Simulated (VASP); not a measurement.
# LaH3 (Fm-3m) in VASP: further runs

One crystal, LaH3, is run at these levels: LDA; tasks: single point.

All numbers are computed with VASP 6.6.1; they aren't measurements. Logs are shortened: lines on timing, memory, paths and dates and some standing lists are left out, and cuts for length are marked.

**1. The structure**

Symmetry: Fm-3m, No. 225, cubic system. Conventional cell: a = 5.573 Å, b = 5.573 Å, c = 5.573 Å, α = 90.00°, β = 90.00°, γ = 90.00°. La (site symmetry m-3m) is surrounded by 8 H at 2.41 Å. H (site symmetry -43m) has 4 La at 2.41 Å and 4 H at 2.41 Å as nearest neighbours. H (site symmetry m-3m) has 8 H at 2.41 Å as nearest neighbours.

The cell comes from a database or a generator and needn't be the stable form of this composition.

**2. Single point, LDA**

File INCAR:

```
PREC = Normal
ENCUT = 450
EDIFF = 1E-4
ISMEAR = 0
SIGMA = 0.05
LREAL = Auto
LASPH = T
NELM = 100
ALGO = Normal
ISIF = 2
LWAVE = F
LCHARG = F
GGA = CA
NBANDS = 15
ADDGRID = F
```

File KPOINTS:

```
regular mesh
0
Gamma
  4 4 4
```

File POSCAR:

```
LaH3
1.0
    0.0000000000      2.7864794500      2.7864794500
    2.7864794500      0.0000000000      2.7864794500
    2.7864794500      2.7864794500      0.0000000000
La H
1 3
Direct
    0.0000000000      0.0000000000      0.0000000000
    0.2500000000      0.2500000000      0.2500000000
    0.7500000000      0.7500000000      0.7500000000
    0.5000000000      0.5000000000      0.5000000000
```

Potentials or basis: VASP PAW LDA potentials, release 64 (La, H).

Started as:

```sh
cat potpaw_LDA.64/La/POTCAR potpaw_LDA.64/H/POTCAR > POTCAR
mpirun -np 1 vasp_std > vasp.out
```

OUTCAR:

```text
PREC = Normal
   ENCUT = 450
   EDIFF = 1E-4
   ISMEAR = 0
   LREAL = Auto
   LASPH = T
   NELM = 100
   ISIF = 2
   GGA = CA

 Found      8 irreducible k-points:

 Following reciprocal coordinates:
            Coordinates               Weight
  0.000000  0.000000  0.000000      1.000000
  0.250000  0.000000  0.000000      8.000000
  0.500000  0.000000  0.000000      4.000000
  0.250000  0.250000  0.000000      6.000000
  0.500000  0.250000  0.000000     24.000000
 -0.250000  0.250000  0.000000     12.000000
   k-points           NKPTS =      8   k-points in BZ     NKDIM =      8   number of bands    NBANDS=     15
   number of dos      NEDOS =    301   number of ions     NIONS =      4
   total plane-waves  NPLWV =   8000
   dimension x,y,z NGX =    20 NGY =   20 NGZ =   20
   dimension x,y,z NGXF=    40 NGYF=   40 NGZF=   40
   ions per type =               1   3
   NGX,Y,Z   is equivalent  to a cutoff of   8.44,  8.44,  8.44 a.u.
   NGXF,Y,Z  is equivalent  to a cutoff of  16.87, 16.87, 16.87 a.u.
 SYSTEM =  unknown system
   PREC   = normal    normal or accurate (medium, high low for compatibility)
   ISTART =      0    job   : 0-new  1-cont  2-samecut
   ICHARG =      2    charge: 1-file 2-atom 10-const
   ISPIN  =      1    spin polarized calculation?
   LNONCOLLINEAR =      F non collinear calculations
   LSORBIT =      F    spin-orbit coupling
   LASPH  =      T    aspherical Exc in radial PAW
   ENCUT  =  450.0 eV  33.07 Ry    5.75 a.u.   6.82  6.82  6.82*2*pi/ulx,y,z
   NELM   =    100;   NELMIN=  2; NELMDL= -5     # of ELM steps
   EDIFF  = 0.1E-03   stopping-criterion for ELM
   LREAL  =      T    real-space projection
   EDIFFG = 0.1E-02   stopping-criterion for IOM
   NSW    =      0    number of steps for IOM
   IBRION =     -1    ionic relax: 0-MD 1-quasi-New 2-CG
   NFREE  =      0    steps in history (QN), initial steepest desc. (CG)
   ISIF   =      2    stress and relaxation
   ISYM   =      2    0-nonsym 1-usesym 2-fastsym
   POTIM  = 0.5000    time-step for ionic-motion
   TEBEG  =    0.0;   TEEND  =   0.0 temperature during run
   PSTRESS=    0.0 pullay stress
   NELECT =      14.0000    total number of electrons
   NUPDOWN=      -1.0000    fix difference up-down
   EMIN   =  10.00;   EMAX   =-10.00  energy-range for DOS
   EFERMI =   0.00;   METHOD = LEGACY
   ISMEAR =     0;   SIGMA  =   0.05  broadening in eV -4-tet -1-fermi 0-gaus
   EFERMI_NEDOS =   21; number of points for ismear=-14 and -15
   IALGO  =     38    algorithm
   IMIX   =      4    mixing-type and parameters
     AMIX     =   0.40;   BMIX     =  1.00
     AMIX_MAG =   1.60;   BMIX_MAG =  1.00
  volume/ion in A,a.u.               =      10.82        73.00
  Fermi-wavevector in a.u.,A,eV,Ry     =   1.123876  2.123817 17.185477  1.263097
  Thomas-Fermi vector in A             =   2.260545
   LORBIT       =      0    0 simple, 1 ext, 2 COOP (PROOUT), +10 PAW based schemes
   GGA     = CA    functional components
   LHFCALC =     F    Hartree Fock is set to
   AEXX    =    0.0000 exact exchange contribution
   IVDW    =     0    specifies the selected vdW correction
   LEPSILON=     F    determine dielectric tensor
   LRPA    =     F    only Hartree local field effects (RPA)
 non-spin polarized calculation
 Gauss-broadening in eV      SIGMA  =   0.05
  energy-cutoff  :      450.00
  volume of cell :       43.27
 maximum number of plane-waves:       960
   NGX = 13   NGY = 13   NGZ = 13

 number of electron      13.9999995 magnetization

 Free energy of the ion-electron system (eV)
  ---------------------------------------------------
  ext. energy  EPLUGINS =         0.00000000
  ---------------------------------------------------
  free energy    TOTEN  =       -18.53383608 eV

  energy without entropy =      -18.53201658  energy(sigma->0) =      -18.53292633

 E-fermi :   7.6195     XC(G=0): -10.2955

 val. band max:        6.2658892186   @ k =   0.2500   0.0000   0.0000
 cond. band min:       7.6601659960   @ k =   0.5000   0.0000   0.0000
 fundamental gap:      1.3942767774
 Fermi energy:         7.6194965484

 k-point     1 :       0.0000    0.0000    0.0000
  band No.  band energies     occupation
      1     -25.6451      2.00000
      2      -8.9288      2.00000
      3      -8.9288      2.00000
      4      -8.9288      2.00000
      5      -0.4534      2.00000
      6       4.6676      2.00000
      7       7.8236      0.00000
      8       7.8236      0.00000
      9       7.8236      0.00000
     10       8.1490      0.00000
     11       8.7015      0.00000
     12       8.7015      0.00000
     13       8.7015      0.00000
     14       9.2834      0.00000
     15       9.2834      0.00000

 k-point     2 :       0.2500    0.0000    0.0000
  band No.  band energies     occupation
      1     -25.5805      2.00000
      2      -9.5733      2.00000
      3      -8.9943      2.00000
      4      -8.9943      2.00000
      5       0.8115      2.00000
      6       3.4994      2.00000
      7       6.2659      2.00000
      8       7.9644      0.00000
      9       7.9644      0.00000
     10       8.6826      0.00000
     11       8.6826      0.00000
     12       9.0166      0.00000
     13       9.2454      0.00000
     14       9.2454      0.00000
     15       9.2907      0.00000

 k-point     3 :       0.5000    0.0000    0.0000
  band No.  band energies     occupation
      1     -25.5144      2.00000
      2     -10.1224      2.00000
      3      -9.0583      2.00000
      4      -9.0583      2.00000
      5       1.5637      2.00000
      6       3.6051      2.00000
      7       5.4731      2.00000
      8       7.6602      0.25002
      9       7.6602      0.24998
     10       8.7766      0.00000
     11       8.7766      0.00000
     12       9.1788      0.00000
     13       9.1788      0.00000
     14       9.1813      0.00000
     15       9.2980      0.00000

 k-point     4 :       0.2500    0.2500    0.0000
  band No.  band energies     occupation
      1     -25.5593      2.00000
      2      -9.5675      2.00000
      3      -9.1135      2.00000
      4      -9.1135      2.00000
      5       1.2345      2.00000
      6       2.9521      2.00000
      7       5.2884      2.00000
      8       8.4340      0.00000
      9       8.4340      0.00000
     10       8.9244      0.00000
     11       8.9443      0.00000
     12       8.9443      0.00000
     13       9.0136      0.00000
     14       9.4208      0.00000
     15       9.8692      0.00000

 k-point     5 :       0.5000    0.2500    0.0000
  band No.  band energies     occupation
      1     -25.4935      2.00000
      2      -9.9218      2.00000
      3      -9.3856      2.00000
      4      -9.1765      2.00000
      5       2.3221      2.00000
      6       2.9150      2.00000
      7       4.0477      2.00000
      8       8.4485      0.00000
      9       8.5759      0.00000
     10       8.8339      0.00000
     11       8.9653      0.00000
     12       9.1275      0.00000
     13       9.1278      0.00000
     14       9.2333      0.00000
     15       9.8222      0.00000

 k-point     6 :      -0.2500    0.2500    0.0000
  band No.  band energies     occupation
      1     -25.5151      2.00000
      2      -9.8013      2.00000
      3      -9.4176      2.00000
      4      -9.0598      2.00000
      5       2.2162      2.00000
      6       3.1804      2.00000
      7       4.1298      2.00000
      8       8.2933      0.00000
      9       8.5503      0.00000
     10       8.6796      0.00000
     11       8.9759      0.00000
     12       9.1201      0.00000
     13       9.1304      0.00000
     14       9.1991      0.00000
     15       9.6202      0.00000

 [... further k-points ...]

------------------------ aborting loop because EDIFF is reached ----------------------------------------

  FORCE on cell =-STRESS in cart. coord.  units (eV):
  Direction    XX          YY          ZZ          XY          YZ          ZX
  --------------------------------------------------------------------------------------
  -------------------------------------------------------------------------------------
  Total       -1.2773100     -1.2773100     -1.2773100      0.0000000      0.0000000      0.0000000
  in kB      -47.2943618    -47.2943618    -47.2943618      0.0000000      0.0000000      0.0000000
  external PRESSURE =     -47.2943618 kB  Pullay stress =       0.0000000 kB

 VOLUME and BASIS-vectors are now :
 -----------------------------------------------------------------------------
  energy-cutoff  :      450.00
  volume of cell :       43.27
      direct lattice vectors                 reciprocal lattice vectors
     0.000000000  2.786479450  2.786479450    -0.179437892  0.179437892  0.179437892
     2.786479450  0.000000000  2.786479450     0.179437892 -0.179437892  0.179437892
     2.786479450  2.786479450  0.000000000     0.179437892  0.179437892 -0.179437892

 POSITION                                       TOTAL-FORCE (eV/Angst)
 -----------------------------------------------------------------------------------
      0.00000      0.00000      0.00000        -0.000000      0.000000     -0.000000
      1.39324      1.39324      1.39324         0.000000     -0.000000     -0.000000
      4.17972      4.17972      4.17972        -0.000000     -0.000000      0.000000
      2.78648      2.78648      2.78648        -0.000000      0.000000     -0.000000
 -----------------------------------------------------------------------------------
    total drift:                                0.000000     -0.000000      0.000000

  FREE ENERGIE OF THE ION-ELECTRON SYSTEM (eV)
  ---------------------------------------------------
  free  energy   TOTEN  =       -18.5338360849 eV

  energy  without entropy=      -18.5320165795  energy(sigma->0) =      -18.53292633
```

Wall time 6.8 s (1 thread of Intel Xeon Platinum 8488C (Sapphire Rapids), shared host); peak memory 0.12 GiB.

These settings aren't checked as converged: the numbers below hold their error.

What came out:

* Free energy: -18.5338 eV
* Pressure: -4.7 GPa
* Band gap on the k mesh: none (metal or under the smearing width)

Caveat: the k mesh is coarse (spacing up to 0.49 Å⁻¹), so the values aren't converged.

**3. Single point, LDA**

INCAR is that of step 2.

KPOINTS is that of step 2.

File POSCAR:

```
LaH3
1.0
    0.0000000000      2.7864794500      2.7864794500
    2.7864794500      0.0000000000      2.7864794500
    2.7864794500      2.7864794500      0.0000000000
La H
1 3
Direct
    0.0010720000     -0.0024160000     -0.0049440000
    0.2532360000      0.2274950000      0.2357170000
    0.7573300000      0.7385030000      0.7643790000
    0.4948670000      0.5128930000      0.4979460000
```

Potentials or basis: VASP PAW LDA potentials, release 64 (La, H).

Started as:

```sh
cat potpaw_LDA.64/La/POTCAR potpaw_LDA.64/H/POTCAR > POTCAR
mpirun -np 1 vasp_std > vasp.out
```

Wall time 14 s (1 thread of Intel Xeon Platinum 8488C (Sapphire Rapids), shared host); peak memory 0.13 GiB.

The run converged, but some of its settings lie outside the range that counts as converged, so its numbers aren't taken as properties of the crystal.

What came out:

```yaml
Free_energy: -18.5058 eV
Pressure: -4.6 GPa
Largest_force: 0.338 eV/Å
Band_gap_on_the_k_mesh: none (metal or under the smearing width)
```

Caveat: the k mesh is coarse (spacing up to 0.49 Å⁻¹), so the values aren't converged.

**4. Single point, LDA**

File INCAR:

```
PREC = Accurate
ENCUT = 300
EDIFF = 1E-6
ISMEAR = 0
SIGMA = 0.05
LREAL = F
LASPH = T
NELM = 100
ALGO = Normal
ISIF = 2
LWAVE = F
LCHARG = F
GGA = CA
NBANDS = 15
ADDGRID = F
```

File KPOINTS:

```
regular mesh
0
Gamma
  5 5 5
```

File POSCAR:

```
LaH3
1.0
    0.0000000000      2.7864794500      2.7864794500
    2.7864794500      0.0000000000      2.7864794500
    2.7864794500      2.7864794500      0.0000000000
La H
1 3
Direct
    0.0000000000      0.0000000000      0.0000000000
    0.2500000000      0.2500000000      0.2500000000
    0.7500000000      0.7500000000      0.7500000000
    0.5000000000      0.5000000000      0.5000000000
```

Started as:

```sh
cat potpaw_LDA.64/La/POTCAR potpaw_LDA.64/H/POTCAR > POTCAR
mpirun -np 1 vasp_std > vasp.out
```

Run time: 7.2 s. Hardware: 1 thread of Intel Xeon Platinum 8488C (Sapphire Rapids), shared host; peak memory 0.12 GiB.

These settings aren't checked as converged: the numbers below hold their error.

What came out:

```
Free energy            : -18.5336 eV
Pressure               : -6.2 GPa
Band gap on the k mesh : none (metal or under the smearing width)
```

Caveat: the k mesh is coarse (spacing up to 0.39 Å⁻¹), so the values aren't converged; the cutoff is under 1.25 times the usual one of these potentials, so pressure, stress and relaxed cells hold a basis-set (Pulay) error.

**5. Single point, LDA**

INCAR is that of step 4.

KPOINTS is that of step 4.

File POSCAR:

```
LaH3
1.0
    0.0000000000      2.7864794500      2.7864794500
    2.7864794500      0.0000000000      2.7864794500
    2.7864794500      2.7864794500      0.0000000000
La H
1 3
Direct
    0.0010720000     -0.0024160000     -0.0049440000
    0.2532360000      0.2274950000      0.2357170000
    0.7573300000      0.7385030000      0.7643790000
    0.4948670000      0.5128930000      0.4979460000
```

Potentials or basis: VASP PAW LDA potentials, release 64 (La, H).

Started as:

```sh
cat potpaw_LDA.64/La/POTCAR potpaw_LDA.64/H/POTCAR > POTCAR
mpirun -np 1 vasp_std > vasp.out
```

OUTCAR:

```text
PREC = Accurate
   ENCUT = 300
   EDIFF = 1E-6
   ISMEAR = 0
   LREAL = F
   LASPH = T
   NELM = 100
   ISIF = 2
   GGA = CA

 Found     63 irreducible k-points:

 Following reciprocal coordinates:
            Coordinates               Weight
  0.000000  0.000000  0.000000      1.000000
  0.200000  0.000000  0.000000      2.000000
  0.000000  0.200000  0.000000      2.000000
  0.000000  0.000000  0.200000      2.000000
  0.200000  0.200000  0.200000      2.000000
[... 187 lines left out ...]

  FORCE on cell =-STRESS in cart. coord.  units (eV):
  Direction    XX          YY          ZZ          XY          YZ          ZX
  --------------------------------------------------------------------------------------
  -------------------------------------------------------------------------------------
  Total       -1.6015953     -1.6032245     -1.6138562      0.1284958      0.1714100      0.1717153
  in kB      -59.3015207    -59.3618449    -59.7555012      4.7577539      6.3467164      6.3580231
  external PRESSURE =     -59.4729556 kB  Pullay stress =       0.0000000 kB

 VOLUME and BASIS-vectors are now :
 -----------------------------------------------------------------------------
  energy-cutoff  :      300.00
  volume of cell :       43.27
      direct lattice vectors                 reciprocal lattice vectors
     0.000000000  2.786479450  2.786479450    -0.179437892  0.179437892  0.179437892
     2.786479450  0.000000000  2.786479450     0.179437892 -0.179437892  0.179437892
     2.786479450  2.786479450  0.000000000     0.179437892  0.179437892 -0.179437892

 POSITION                                       TOTAL-FORCE (eV/Angst)
 -----------------------------------------------------------------------------------
      5.55245      2.77569      2.78273        -0.153843      0.073297     -0.132139
      1.29073      1.36246      1.33955         0.273745      0.082016      0.168291
      4.18775      4.24021      4.16811        -0.052429     -0.203598      0.018066
      2.81668      2.76645      2.80810        -0.067474      0.048285     -0.054219
 -----------------------------------------------------------------------------------
    total drift:                               -0.000077      0.000110      0.000038

  FREE ENERGIE OF THE ION-ELECTRON SYSTEM (eV)
  ---------------------------------------------------
  free  energy   TOTEN  =       -18.5061800112 eV

  energy  without entropy=      -18.5055544633  energy(sigma->0) =      -18.50586724
```

It took 15 s on 1 thread of Intel Xeon Platinum 8488C (Sapphire Rapids), shared host; peak memory 0.14 GiB.

These settings aren't checked as converged: the numbers below hold their error.

Results:

```
Free energy            : -18.5062 eV
Pressure               : -5.9 GPa
Largest force          : 0.332 eV/Å
Band gap on the k mesh : 0.07 eV, indirect (least direct gap 0.20 eV)
```

Caveat: the cutoff is under 1.25 times the usual one of these potentials, so pressure, stress and relaxed cells hold a basis-set (Pulay) error; spin-orbit coupling is left out, which moves the levels of the heavy elements; an odd mesh through Γ misses points on the zone boundary, where band edges often lie.

**6. For comparison**

An earlier run on the cell as given: functional PBE; potentials or basis VASP PAW PBE potentials, release 64 (La, H); cutoff 520 eV; k mesh 8 × 8 × 8; occupations fermi-dirac, width 0.05 eV; no spin polarisation.

- Pressure: -0.4 GPa
- Band gap on the k mesh: none (metal or under the smearing width)
